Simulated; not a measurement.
Input for the program (plane-wave DFT, PAW):

```yaml
crystal:
  lattice:
    - [8.0601468066, 0.0, 0.0]
    - [0.0, 8.0601468066, 0.0]
    - [0.0, 0.0, 28.6589764922]
  atoms:
    - { symbol: Ge, position: [0.5, 0.25, 0.3099673122] }
    - { symbol: Ge, position: [0.5, 0.75, 0.3099673122] }
    - { symbol: Ge, position: [0.0, 0.25, 0.3099673122] }
    - { symbol: Ge, position: [0.0, 0.75, 0.3099673122] }
    - { symbol: Ge, position: [0.5, 0.5, 0.3596845837] }
    - { symbol: Ge, position: [0.5, 0.0, 0.3596845837] }
    - { symbol: Ge, position: [0.0, 0.5, 0.3596845837] }
    - { symbol: Ge, position: [0.0, 0.0, 0.3596845837] }
    - { symbol: Ge, position: [0.75, 0.5, 0.4094018552] }
    - { symbol: Ge, position: [0.75, 0.0, 0.4094018552] }
    - { symbol: Ge, position: [0.25, 0.5, 0.4094018552] }
    - { symbol: Ge, position: [0.25, 0.0, 0.4094018552] }
    - { symbol: Ge, position: [0.7634542201, 0.7503916861, 0.4570578084] }
    - { symbol: Ge, position: [0.7629105301, 0.2496920743, 0.4571546303] }
    - { symbol: Ge, position: [0.243146435, 0.750255853, 0.461186131] }
    - { symbol: Ge, position: [0.2429532841, 0.2497169407, 0.4612083272] }
    - { symbol: Ge, position: [-0.0059304078, 0.7495966156, 0.5138528954] }
    - { symbol: Ge, position: [-0.0061681624, 0.250278686, 0.5138519769] }
    - { symbol: Ge, position: [0.5045262195, 0.7520844002, 0.5094714964] }
    - { symbol: Ge, position: [0.5038336235, 0.2480700563, 0.509747469] }
    - { symbol: Ge, position: [0.9488109738, -5.72885e-05, 0.5672275038] }
    - { symbol: Ge, position: [0.9447458673, 0.4999244198, 0.5669349643] }
    - { symbol: Ge, position: [0.6490428458, 4.48687e-05, 0.5395041751] }
    - { symbol: Ge, position: [0.6474004317, 0.5001154253, 0.5381885803] }
    - { symbol: H, position: [0.3486059981, 0.2497629927, 0.2772871907] }
    - { symbol: H, position: [0.3487409609, 0.750193784, 0.2772357331] }
    - { symbol: H, position: [0.8471614632, 0.2501323617, 0.2778705255] }
    - { symbol: H, position: [0.8472819526, 0.7498607264, 0.2778246321] }
    - { symbol: H, position: [0.6513950994, 0.2500679462, 0.2773092453] }
    - { symbol: H, position: [0.6515174354, 0.7499165657, 0.2773530789] }
    - { symbol: H, position: [0.1498405931, 0.249975756, 0.2767086377] }
    - { symbol: H, position: [0.1499978305, 0.750109492, 0.2767661874] }
basis:
  ecutwfc: 420
kpoints:
  mp_grid: { grid: [3, 3, 1] }
hamiltonian:
  xc: pbe
  dispersion: d3bj
scf:
  occupations: { method: gaussian, width: 0.1 }
output:
  forces: true
  eigenvalues: true
  write_density: true
  volumetric_format: npy
efield:
  axis: 3
  dipole_correction: true
  ramp_width: 0.04
```

Command:
```bash
dft run input.yaml --threads 8 --pin off --max-ram 20480MiB --backend cpu --events-out ev --progress --plain --runs-dir out
```

Theory: DFT PBE+D3(BJ), scalar-relativistic, plane waves, PAW.

Abridged output (iterations and final results):

```
SCF iter   1: F=—  HF=-103206.054953 eV  |F-HF|=—  |Δ(HF+E_count)|=         —  Δρ=2.02e-3  dr2=5.17e-1  ethr=1.77e-3  p=-0.061 e·Å  D=-5.95e-3 V/Å  ΔV_dip=0.17 eV  dr2_dipole=7.52e-2  V_vac-E_F(+/−)=4.46/4.29 eV  ⟨swp⟩=6.4  Hψ=3892  notcnv=0  defer=26
efield: sawtooth ramp at fractional position 0.9020 (placed from the atoms, in the widest stretch of the axis that holds none; the zero of the levels goes with the place), width 0.0400; the density the first Hamiltonian is built on has a dipole p = -0.061 e·Å; the dipole correction subtracts the counter field D = -5.95e-3 V/Å, which shifts the + side's vacuum level by +0.17 eV against the − side's; the planar-averaged density in the ramp window peaks in size at 6.5e-6 e/Å³
SCF iter   2: F=—  HF=-103206.321494 eV  |F-HF|=—  |Δ(HF+E_count)|=   2.67e-1  Δρ=2.70e-3  dr2=3.75e0  ethr=1.50e-4  p=0.354 e·Å  D=3.44e-2 V/Å  ΔV_dip=-0.98 eV  dr2_dipole=1.37e0  V_vac-E_F(+/−)=4.12/5.11 eV  ⟨swp⟩=3.0  Hψ=1448  notcnv=0  defer=134
SCF iter   3: F=—  HF=-103205.989705 eV  |F-HF|=—  |Δ(HF+E_count)|=   3.32e-1  Δρ=8.58e-4  dr2=1.03e-1  ethr=1.50e-4  p=-0.139 e·Å  D=-1.35e-2 V/Å  ΔV_dip=0.39 eV  dr2_dipole=3.89e-2  V_vac-E_F(+/−)=4.56/4.17 eV  ⟨swp⟩=3.4  Hψ=1180  notcnv=0  defer=133
SCF iter   4: F=—  HF=-103205.979561 eV  |F-HF|=—  |Δ(HF+E_count)|=   1.01e-2  Δρ=4.61e-4  dr2=2.81e-2  ethr=2.98e-5  p=-0.026 e·Å  D=-2.57e-3 V/Å  ΔV_dip=0.07 eV  dr2_dipole=3.29e-4  V_vac-E_F(+/−)=4.48/4.40 eV  ⟨swp⟩=2.0  Hψ=1348  notcnv=0  defer=98
SCF iter   5: F=—  HF=-103205.974221 eV  |F-HF|=—  |Δ(HF+E_count)|=   5.34e-3  Δρ=1.22e-4  dr2=2.02e-3  ethr=8.16e-6  p=-0.052 e·Å  D=-5.01e-3 V/Å  ΔV_dip=0.14 eV  dr2_dipole=4.33e-4  V_vac-E_F(+/−)=4.48/4.34 eV  ⟨swp⟩=2.0  Hψ=1112  notcnv=0  defer=98
SCF iter   6: F=—  HF=-103205.974055 eV  |F-HF|=—  |Δ(HF+E_count)|=   1.66e-4  Δρ=5.14e-5  dr2=2.92e-4  ethr=5.88e-7  p=-0.041 e·Å  D=-3.97e-3 V/Å  ΔV_dip=0.11 eV  dr2_dipole=4.11e-6  V_vac-E_F(+/−)=4.48/4.37 eV  ⟨swp⟩=2.0  Hψ=1128  notcnv=0  defer=98
SCF iter   7: F=—  HF=-103205.974047 eV  |F-HF|=—  |Δ(HF+E_count)|=   8.11e-6  Δρ=1.97e-5  dr2=1.09e-5  ethr=8.48e-8  p=-0.042 e·Å  D=-4.11e-3 V/Å  ΔV_dip=0.12 eV  dr2_dipole=1.70e-8  V_vac-E_F(+/−)=4.48/4.36 eV  ⟨swp⟩=2.0  Hψ=1088  notcnv=0  defer=98
SCF iter   8: F=—  HF=-103205.974497 eV  |F-HF|=—  |Δ(HF+E_count)|=   4.50e-4  Δρ=9.29e-6  dr2=2.43e-6  ethr=3.16e-9  p=-0.042 e·Å  D=-4.06e-3 V/Å  ΔV_dip=0.12 eV  dr2_dipole=1.67e-7  V_vac-E_F(+/−)=4.48/4.36 eV  ⟨swp⟩=2.0  Hψ=1320  notcnv=0  defer=103
SCF iter   9: F=—  HF=-103205.974501 eV  |F-HF|=—  |Δ(HF+E_count)|=   4.40e-6  Δρ=2.96e-6  dr2=2.14e-7  ethr=7.06e-10  p=-0.042 e·Å  D=-4.07e-3 V/Å  ΔV_dip=0.12 eV  dr2_dipole=1.16e-8  V_vac-E_F(+/−)=4.48/4.36 eV  ⟨swp⟩=2.0  Hψ=1152  notcnv=0  defer=103
SCF iter  10: F=-103205.974502 eV  HF=-103205.974502 eV  |F-HF|=1.30e-7  |Δ(HF+E_count)|=   6.32e-7  Δρ=1.15e-6  dr2=3.50e-8  ethr=2.91e-11  p=-0.042 e·Å  D=-4.06e-3 V/Å  ΔV_dip=0.12 eV  dr2_dipole=9.37e-10  V_vac-E_F(+/−)=4.48/4.36 eV  ⟨swp⟩=13.0  Hψ=4720  notcnv=0
SCF 1 converged in 10 iterations: F = -103205.974502 eV  dr2 = 3.50e-8
SCF converged after 10 iterations
Free energy (F): -103205.974502 eV
Harris-Foulkes:  -103205.974502 eV  (|F-HF|=1.30e-7)
Internal energy: -103205.973463 eV  (E = F + TS)
E sigma→0 (E₀):  -103205.973982 eV
Entropy (-TS):   -0.001039 eV (-0.032 meV/atom)
Fermi energy:    -0.596894 eV
Dipole field:    D = -0.004048 V/Å  (p = -0.041655 e·Å, saw-weighted, corrected)
Work function:   Φ+ = 4.4778 eV   Φ− = 4.3618 eV
Levels:          The Fermi level and band energies are counted from a zero that moves with the ramp; work functions are not
--- Per-component energies (eV) ---
  E_band       = -6607.106972
  E_kinetic    = 2769.012683
  E_local      = -445023.702163  (includes V_loc(G=0)·N_el)
  E_nonlocal   = 10047.090860
  E_hartree    = 217364.084256
  E_xc         = -1877.244312
  E_vxc        = -1631.276299  (∫ρ·V_xc dr)
  E_paw        = -48470.692531  (= ΣΔE_a)
  E_vpaw       = -7496.710526  (= ΣTr[D̂ρ^β])
  E_aug_tail   = -0.003028  (compensation charges beyond the density's cutoff)
  E_efield     = 0.000084  (sawtooth field / dipole correction)
  E_vefield    = 0.327792  (∫n·V_field dr)
  E_ewald      = 161991.143668
  E_disp       = -5.662981  (pairwise vdW)
  E_smearing   = -0.001039  (= −TS)
--- Forces (eV/Å), atoms counted from 1 ---
  atom   1  Ge    -0.08068912    -0.00335554     0.21427839
  atom   2  Ge    -0.07922180     0.00311259     0.21376673
  atom   3  Ge     0.07535829    -0.00469187     0.20191192
  atom   4  Ge     0.07577320     0.00524244     0.20317886
  atom   5  Ge     0.03694040    -0.00012054    -0.16999265
  atom   6  Ge     0.04606926    -0.00040110    -0.16761672
  atom   7  Ge    -0.06906086    -0.00327410    -0.22032476
  atom   8  Ge    -0.07226961     0.00325735    -0.22289687
  atom   9  Ge    -0.06099368    -0.00190549    -0.39260743
  atom  10  Ge    -0.05304800     0.00947899    -0.43804243
  atom  11  Ge     0.08914036    -0.00129952     0.36982198
  atom  12  Ge     0.06064134    -0.00032089     0.34272222
  atom  13  Ge     0.01624957    -0.00514743    -0.02322942
  atom  14  Ge     0.01488489    -0.00321803    -0.02579069
  atom  15  Ge     0.00846878    -0.00395321    -0.00733149
  atom  16  Ge     0.00906026     0.00531347    -0.00944003
  atom  17  Ge    -0.01486773     0.02117359     0.01129424
  atom  18  Ge    -0.01703722    -0.02051678     0.00904716
  atom  19  Ge     0.01201114    -0.07413889     0.09452707
  atom  20  Ge     0.02353394     0.07486657     0.08738000
  atom  21  Ge    -0.00915525    -0.00054306    -0.01250045
  atom  22  Ge     0.02584953     0.00221765    -0.00016499
  atom  23  Ge     0.01189857     0.00122218    -0.04724004
  atom  24  Ge    -0.05267238    -0.00267544    -0.01469694
  atom  25  H      0.00023779     0.00259074    -0.00057335
  atom  26  H      0.00020444    -0.00246405    -0.00043335
  atom  27  H      0.00184607     0.00123956     0.00089045
  atom  28  H      0.00187278    -0.00117390     0.00092407
  atom  29  H     -0.00092495    -0.00066519     0.00108031
  atom  30  H     -0.00103431     0.00071581     0.00115102
  atom  31  H      0.00054129     0.00218002     0.00054224
  atom  32  H      0.00045341    -0.00274600     0.00031732
--- Band table (eV; the first three rows and the last of 5) ---
  k-point 0: bands = ["-25.6268", "-25.6096", "-25.5869", "-25.5686", "-25.5488", "-25.5311", "-25.4898", "-25.4677", "-25.4641", "-25.4463", "-25.2797", "-25.2746", "-25.2638", "-25.2588", "-25.2330", "-25.2309", "-25.2168", "-25.2021", "-25.1930", "-25.1875", "-25.1867", "-25.1761", "-25.1704", "-25.1699", "-25.1683", "-25.1589", "-25.1504", "-25.1462", "-25.1360", "-25.1298", "-25.1170", "-25.1159", "-25.1114", "-25.1058", "-25.1032", "-25.0991", "-25.0977", "-25.0941", "-25.0906", "-25.0869", "-25.0797", "-25.0738", "-25.0713", "-25.0709", "-25.0677", "-25.0574", "-25.0522", "-25.0484", "-25.0433", "-25.0371", "-25.0362", "-25.0338", "-25.0282", "-25.0255", "-25.0239", "-25.0223", "-25.0 ...
  k-point 1: bands = ["-25.6267", "-25.6098", "-25.5869", "-25.5688", "-25.5488", "-25.5311", "-25.4913", "-25.4764", "-25.4553", "-25.4436", "-25.2802", "-25.2785", "-25.2631", "-25.2615", "-25.2312", "-25.2298", "-25.2143", "-25.2067", "-25.1898", "-25.1891", "-25.1792", "-25.1766", "-25.1752", "-25.1690", "-25.1664", "-25.1618", "-25.1480", "-25.1449", "-25.1382", "-25.1303", "-25.1194", "-25.1148", "-25.1116", "-25.1090", "-25.1049", "-25.0995", "-25.0974", "-25.0959", "-25.0869", "-25.0836", "-25.0797", "-25.0759", "-25.0741", "-25.0704", "-25.0644", "-25.0555", "-25.0551", "-25.0454", "-25.0420", "-25.0414", "-25.0386", "-25.0357", "-25.0307", "-25.0293", "-25.0174", "-25.0162", "-25.0 ...
  k-point 2: bands = ["-25.6268", "-25.6096", "-25.5869", "-25.5686", "-25.5488", "-25.5311", "-25.4898", "-25.4677", "-25.4641", "-25.4463", "-25.2801", "-25.2746", "-25.2645", "-25.2588", "-25.2336", "-25.2320", "-25.2186", "-25.2039", "-25.1932", "-25.1897", "-25.1888", "-25.1777", "-25.1714", "-25.1695", "-25.1667", "-25.1584", "-25.1551", "-25.1507", "-25.1330", "-25.1282", "-25.1162", "-25.1100", "-25.1050", "-25.1042", "-25.1001", "-25.0990", "-25.0923", "-25.0904", "-25.0844", "-25.0830", "-25.0814", "-25.0750", "-25.0705", "-25.0688", "-25.0628", "-25.0572", "-25.0502", "-25.0491", "-25.0468", "-25.0388", "-25.0366", "-25.0361", "-25.0333", "-25.0238", "-25.0224", "-25.0197", "-25.0 ...
  k-point 4: bands = ["-25.6267", "-25.6098", "-25.5869", "-25.5688", "-25.5488", "-25.5311", "-25.4913", "-25.4764", "-25.4553", "-25.4436", "-25.2805", "-25.2786", "-25.2635", "-25.2617", "-25.2321", "-25.2309", "-25.2162", "-25.2087", "-25.1900", "-25.1890", "-25.1811", "-25.1803", "-25.1770", "-25.1668", "-25.1663", "-25.1603", "-25.1536", "-25.1487", "-25.1347", "-25.1284", "-25.1185", "-25.1139", "-25.1055", "-25.1030", "-25.1004", "-25.0986", "-25.0957", "-25.0907", "-25.0844", "-25.0823", "-25.0779", "-25.0765", "-25.0683", "-25.0665", "-25.0632", "-25.0574", "-25.0514", "-25.0502", "-25.0429", "-25.0419", "-25.0365", "-25.0358", "-25.0320", "-25.0309", "-25.0199", "-25.0188", "-25.0 ...
```

The calculation finished and met its thresholds.

The run took 36 s on 8 threads of Arm Neoverse V2 (shared host), peak memory 7.2 GiB.